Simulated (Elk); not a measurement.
**Where the states of SmGa$_{2}$ lie**

```cif
data_structure
_symmetry_space_group_name_H-M 'P6/mmm'
_symmetry_Int_Tables_number 191
_cell_length_a 4.2350
_cell_length_b 4.2350
_cell_length_c 4.1830
_cell_angle_alpha 90.000
_cell_angle_beta 90.000
_cell_angle_gamma 120.000
_cell_volume 64.97
loop_
_atom_site_label
_atom_site_type_symbol
_atom_site_symmetry_multiplicity
_atom_site_Wyckoff_symbol
_atom_site_fract_x
_atom_site_fract_y
_atom_site_fract_z
_atom_site_occupancy
Sm1 Sm 1 a 0.00000 0.00000 0.00000 1
Ga1 Ga 2 d 0.33333 0.66667 0.50000 1
```

The runs use the primitive cell with vectors (4.235, 0.000, 0.000), (-2.118, 3.668, 0.000), (0.000, 0.000, 4.183) Å, to which the k mesh refers.

The geometry is COD entry 1523109, unchecked; take it as a test cell.

Semilocal functionals without a Hubbard term describe localised f shells poorly; where the shell is localised, the real material differs.

Runs of this kind can end on a higher state of the open shell or of the magnetic order, so this needn't be the ground state of the method.

No spin–orbit coupling, which matters for the heavy atoms here.

The calculation used DFT, PBE, all-electron APW+lo, Dirac cores, scalar-relativistic bands (Elk 11.2.3 with local patches).

Settings: a Γ-centred 8×8×7 k mesh, Fermi–Dirac smearing of 0.0544 eV, R·Kmax = 8 on the mean sphere radius, lmax = 10, spin-polarised from start moments Sm1 up, ending with a cell moment of 5.98 μB; no run of a second program bears this one out, and levels, gaps and moments can depend on Elk's basis and start.

States per eV and cell, averaged over 0.4 eV, from -9.4 to 6.6 eV, with energies (bin centres) from the Fermi level; empty bins are left out. The partial columns, the largest 5 alone, are parts inside the muffin-tin spheres by angular momentum, or the part between the spheres (interstitial), summed over atoms of an element and both spins.

| E (eV) | spin-up | spin-down | Sm f | interstitial | Sm d | Ga p | Ga s |
| --- | --- | --- | --- | --- | --- | --- | --- |
| -9.3 | 0.06 | 0.03 | 0.00 | 0.05 | 0.00 | 0.00 | 0.04 |
| -8.9 | 0.16 | 0.12 | 0.00 | 0.15 | 0.00 | 0.00 | 0.11 |
| -8.5 | 0.28 | 0.22 | 0.00 | 0.26 | 0.00 | 0.01 | 0.20 |
| -8.1 | 0.41 | 0.37 | 0.00 | 0.40 | 0.00 | 0.01 | 0.32 |
| -7.7 | 0.47 | 0.47 | 0.00 | 0.48 | 0.01 | 0.02 | 0.38 |
| -7.4 | 0.61 | 0.59 | 0.00 | 0.61 | 0.02 | 0.04 | 0.48 |
| -7.0 | 0.47 | 0.57 | 0.00 | 0.53 | 0.02 | 0.04 | 0.41 |
| -6.6 | 0.13 | 0.21 | 0.00 | 0.17 | 0.01 | 0.02 | 0.13 |
| -6.2 | 0.04 | 0.03 | 0.00 | 0.04 | 0.00 | 0.01 | 0.02 |
| -5.8 | 0.29 | 0.19 | 0.00 | 0.26 | 0.01 | 0.04 | 0.16 |
| -5.4 | 0.45 | 0.43 | 0.00 | 0.47 | 0.02 | 0.08 | 0.28 |
| -5.0 | 0.38 | 0.41 | 0.00 | 0.42 | 0.02 | 0.08 | 0.25 |
| -4.7 | 0.28 | 0.31 | 0.00 | 0.32 | 0.01 | 0.07 | 0.18 |
| -4.3 | 0.23 | 0.24 | 0.00 | 0.25 | 0.01 | 0.06 | 0.14 |
| -3.9 | 0.22 | 0.20 | 0.00 | 0.23 | 0.01 | 0.05 | 0.11 |
| -3.5 | 0.28 | 0.19 | 0.00 | 0.28 | 0.01 | 0.07 | 0.09 |
| -3.1 | 0.30 | 0.27 | 0.00 | 0.36 | 0.02 | 0.10 | 0.07 |
| -2.7 | 0.38 | 0.30 | 0.01 | 0.43 | 0.02 | 0.13 | 0.06 |
| -2.3 | 0.81 | 0.42 | 0.02 | 0.79 | 0.05 | 0.27 | 0.06 |
| -2.0 | 0.83 | 0.86 | 0.04 | 1.06 | 0.07 | 0.40 | 0.05 |
| -1.6 | 0.82 | 0.77 | 0.07 | 0.97 | 0.08 | 0.37 | 0.04 |
| -1.2 | 1.05 | 0.72 | 0.14 | 1.07 | 0.10 | 0.38 | 0.02 |
| -0.8 | 2.47 | 0.86 | 1.29 | 1.36 | 0.16 | 0.41 | 0.01 |
| -0.4 | 8.34 | 1.00 | 7.06 | 1.58 | 0.23 | 0.36 | 0.01 |
| 0.0 | 8.02 | 1.03 | 7.06 | 1.37 | 0.25 | 0.30 | 0.01 |
| 0.4 | 2.17 | 0.66 | 1.58 | 0.82 | 0.21 | 0.17 | 0.01 |
| 0.7 | 0.74 | 0.61 | 0.20 | 0.73 | 0.23 | 0.13 | 0.01 |
| 1.1 | 0.37 | 0.58 | 0.07 | 0.56 | 0.19 | 0.09 | 0.02 |
| 1.5 | 0.10 | 0.29 | 0.02 | 0.23 | 0.08 | 0.03 | 0.02 |
| 1.9 | 0.43 | 0.30 | 0.06 | 0.38 | 0.12 | 0.05 | 0.07 |
| 2.3 | 1.12 | 1.28 | 0.30 | 1.23 | 0.38 | 0.20 | 0.19 |
| 2.7 | 1.00 | 1.16 | 0.39 | 1.02 | 0.35 | 0.16 | 0.14 |
| 3.1 | 0.83 | 2.84 | 1.96 | 1.02 | 0.38 | 0.13 | 0.10 |
| 3.4 | 1.14 | 7.30 | 6.33 | 1.29 | 0.49 | 0.13 | 0.11 |
| 3.8 | 1.21 | 6.32 | 5.60 | 1.07 | 0.55 | 0.11 | 0.12 |
| 4.2 | 1.44 | 2.44 | 1.61 | 1.12 | 0.78 | 0.13 | 0.14 |
| 4.6 | 1.68 | 1.64 | 0.62 | 1.29 | 0.97 | 0.17 | 0.14 |
| 5.0 | 1.57 | 1.45 | 0.29 | 1.30 | 0.99 | 0.17 | 0.12 |
| 5.4 | 1.11 | 1.77 | 0.19 | 1.29 | 0.92 | 0.19 | 0.13 |
| 5.8 | 1.22 | 1.80 | 0.12 | 1.37 | 0.99 | 0.22 | 0.16 |
| 6.1 | 0.96 | 1.45 | 0.08 | 1.12 | 0.73 | 0.22 | 0.13 |
| 6.5 | 1.09 | 1.28 | 0.07 | 1.15 | 0.61 | 0.25 | 0.13 |

Q: Which of the resolved shells contributes most within 0.3 eV of the Fermi level?

A: Sm f, with 76 % of all states there; Ga p follows with 4 %.

Q: Where is the centre of the filled Sm f states between -15 eV and the top of the filled states?

A: -0.37 eV from the Fermi level.

Timing: the Elk run behind this (3 atoms in its input) took 6.3 min (wall time) on one thread (processor not recorded).
